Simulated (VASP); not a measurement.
Input of a VASP 6.6.1 run:

Contents of INCAR:

```
ALGO = Fast
EDIFF = 1E-8
ENCUT = 520
GGA = PE
ISIF = 2
ISMEAR = -1
LASPH = T
LCHARG = F
LEFG = T
LREAL = Auto
LWAVE = F
NBANDS = 162
NELM = 100
PREC = Accurate
SIGMA = 0.02
```

File KPOINTS:

```
k-points
0
Gamma
  3 3 1
```

The input POSCAR:

```
SbICl8
1.0
    6.9800000000      0.0000000000      0.0000000000
    0.0000000000      6.9800000000      0.0000000000
    0.0000000000      0.0000000000     24.2000000000
Sb I Cl
4 4 32
Direct
    0.2390000000      0.0010000000      0.0000000000
    0.9990000000      0.2390000000      0.2500000000
    0.7610000000      0.9990000000      0.5000000000
    0.0010000000      0.7610000000      0.7500000000
    0.7540000000      0.8480000000      0.1225000000
    0.1520000000      0.7540000000      0.3725000000
    0.2460000000      0.1520000000      0.6225000000
    0.8480000000      0.2460000000      0.8725000000
    0.2630000000      0.7560000000      0.0650000000
    0.2440000000      0.2630000000      0.3150000000
    0.7370000000      0.2440000000      0.5650000000
    0.7560000000      0.7370000000      0.8150000000
    0.4000000000      0.2140000000      0.0580000000
    0.7860000000      0.4000000000      0.3080000000
    0.6000000000      0.7860000000      0.5580000000
    0.2140000000      0.6000000000      0.8080000000
    0.0760000000      0.5190000000      0.2040000000
    0.4810000000      0.0760000000      0.4540000000
    0.9240000000      0.4810000000      0.7040000000
    0.5190000000      0.9240000000      0.9540000000
    0.1800000000      0.0570000000      0.1930000000
    0.9430000000      0.1800000000      0.4430000000
    0.8200000000      0.9430000000      0.6930000000
    0.0570000000      0.8200000000      0.9430000000
    0.7810000000      0.5790000000      0.0660000000
    0.4210000000      0.7810000000      0.3160000000
    0.2190000000      0.4210000000      0.5660000000
    0.5790000000      0.2190000000      0.8160000000
    0.7240000000      0.1820000000      0.1900000000
    0.8180000000      0.7240000000      0.4400000000
    0.2760000000      0.8180000000      0.6900000000
    0.1820000000      0.2760000000      0.9400000000
    0.9420000000      0.1100000000      0.0400000000
    0.8900000000      0.9420000000      0.2900000000
    0.0580000000      0.8900000000      0.5400000000
    0.1100000000      0.0580000000      0.7900000000
    0.5700000000      0.6880000000      0.1860000000
    0.3120000000      0.5700000000      0.4360000000
    0.4300000000      0.3120000000      0.6860000000
    0.6880000000      0.4300000000      0.9360000000
```

Potentials or basis: VASP PAW PBE potentials, release 64 (Sb, I, Cl).

The run is started by

```console
$ cat potpaw_PBE.64/Sb/POTCAR potpaw_PBE.64/I/POTCAR potpaw_PBE.64/Cl/POTCAR > POTCAR
$ mpirun -np 1 vasp_std > vasp.out
```

Task: Estimate the pressure.

Result: 3.7 GPa.

Task: What does it give for the band gap on the k mesh?

Result: 2.10 eV, direct.

Task: Estimate the largest force.

Result: 1.812 eV/Å.

Electric field gradients, principal values (V/Å²):
```tsv
atom	Vxx	Vyy	Vzz
1 Sb	22.776	57.925	-80.701
2 Sb	22.776	57.925	-80.701
3 Sb	22.776	57.925	-80.701
4 Sb	22.776	57.925	-80.701
5 I	750.206	948.777	-1698.983
6 I	750.206	948.777	-1698.983
7 I	750.206	948.777	-1698.983
8 I	750.206	948.777	-1698.983
9 Cl	-112.685	-131.493	244.179
10 Cl	-112.685	-131.493	244.179
11 Cl	-112.685	-131.493	244.179
12 Cl	-112.685	-131.493	244.179
13 Cl	-123.798	-135.157	258.954
14 Cl	-123.798	-135.157	258.954
15 Cl	-123.798	-135.157	258.954
16 Cl	-123.798	-135.157	258.954
17 Cl	-114.358	-137.378	251.736
18 Cl	-114.358	-137.378	251.736
19 Cl	-114.358	-137.378	251.736
20 Cl	-114.358	-137.378	251.736
21 Cl	-118.929	-134.438	253.366
22 Cl	-118.929	-134.438	253.366
23 Cl	-118.929	-134.438	253.366
24 Cl	-118.929	-134.438	253.366
25 Cl	-148.424	-213.534	361.959
26 Cl	-148.424	-213.534	361.959
27 Cl	-148.424	-213.534	361.959
28 Cl	-148.424	-213.534	361.959
29 Cl	-21.621	-152.172	173.793
30 Cl	-21.621	-152.172	173.793
31 Cl	-21.621	-152.172	173.793
32 Cl	-21.621	-152.172	173.793
33 Cl	-27.173	-154.850	182.024
34 Cl	-27.173	-154.850	182.024
35 Cl	-27.173	-154.850	182.024
36 Cl	-27.173	-154.850	182.024
37 Cl	-154.615	-221.339	375.954
38 Cl	-154.615	-221.339	375.954
39 Cl	-154.615	-221.339	375.954
40 Cl	-154.615	-221.339	375.954
```

Caveat: spin-orbit coupling is left out, which moves the levels of the heavy elements; an odd mesh through Γ misses points on the zone boundary, where band edges often lie; forces of over 1 eV/Å show positions far from the minimum, so gaps and moduli don't describe the material at rest. Expect the measured gap to be larger: semilocal functionals such as PBE lack the derivative discontinuity.

Run time: the VASP run behind this (40 atoms in its input) took 13 min of wall time on one MPI rank of AMD EPYC 9R45 (Zen 5). The host was shared, so the time is rough.
